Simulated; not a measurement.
ZrO2:

```xyz
12
Lattice="7.6661 0.0000 0.0000 0.0000 3.4478 0.0000 0.0000 0.0000 5.4258" Properties=species:S:1:pos:R:3 pbc="T T T"
Zr    1.2999    2.5858    4.6448
Zr    5.1330    2.5858    3.4940
Zr    2.5331    0.8619    1.9318
Zr    6.3662    0.8619    0.7811
O     6.8230    2.5858    4.8374
O     4.9321    0.8619    4.7153
O     1.0990    0.8619    3.4234
O     2.9899    2.5858    3.3013
O     4.6762    0.8619    2.1245
O     6.5671    2.5858    2.0024
O     2.7340    2.5858    0.7105
O     0.8431    0.8619    0.5884
```

Measurements of this composition are mostly on another form, of space group No. 14.

- Program: an electronic-structure code
- Task: relaxation of cell and atoms
- Functional: RPBE
- Dispersion: D3(BJ)
- Potentials or basis: built-in PAW
- Cutoff: 420 eV (not typed: the program's choice for these potentials)
- k mesh: 4 × 8 × 5
- Occupations: fermi-dirac, width 0.05 eV
- Spin: no spin polarisation

At the start: volume 11.95 Å³/atom.

**Question.** How do energy, volume and symmetry change on relaxing?

**Answer.** It ends after 10 steps and the volume is 11.05 Å³/atom (-7.6 %); space group Pnma (No. 62, to 0.05 Å).

Step by step:
```tsv
step	energy change (eV)	largest force (eV/Å)	volume (Å³)
1	0.0000	0.2061	143.41
2	-0.4193	0.5720	129.85
3	-0.5007	0.1086	133.45
4	-0.5081	0.0878	133.14
5	-0.5115	0.0447	132.81
6	-0.5121	0.0293	132.80
7	-0.5121	0.0023	132.83
8	-0.4870	0.0024	132.83
9	-0.4884	0.0016	132.57
10	-0.4873	0.0016	132.57
```

Final structure:
```
CELL_PARAMETERS angstrom
7.51298 0.00000 0.00000
0.00000 3.33471 0.00000
0.00000 0.00000 5.29143
ATOMIC_POSITIONS crystal
Zr 0.16893 0.75000 0.85049
Zr 0.66893 0.75000 0.64951
Zr 0.33107 0.25000 0.35049
Zr 0.83107 0.25000 0.14951
O 0.88783 0.75000 0.89521
O 0.63085 0.25000 0.88319
O 0.13085 0.25000 0.61681
O 0.38783 0.75000 0.60479
O 0.61217 0.25000 0.39521
O 0.86915 0.75000 0.38319
O 0.36915 0.75000 0.11681
O 0.11217 0.25000 0.10479
```

Caveat: the plane-wave basis is chosen anew once the cell has moved, so the energies of steps on either side of that aren't comparable; the pressure holds a Pulay correction of +0.6 GPa for the finite cutoff; the PAW data sets come from PBE, with cores solved anew for the run's functional, which leaves a small shift of forces and pressure.

Timing: the RPBE+D3(BJ) cell relaxation behind this (12 atoms in its input) needed 64 s (wall time) on 4 threads of Arm Neoverse V2, with a peak memory of 0.71 GiB. Command: `dft run input.yaml --threads 4 --pin off --max-ram 11264MiB --backend cpu --events-out ev --progress --plain --runs-dir out`. The host was shared, so the time is rough. The program was a development build.
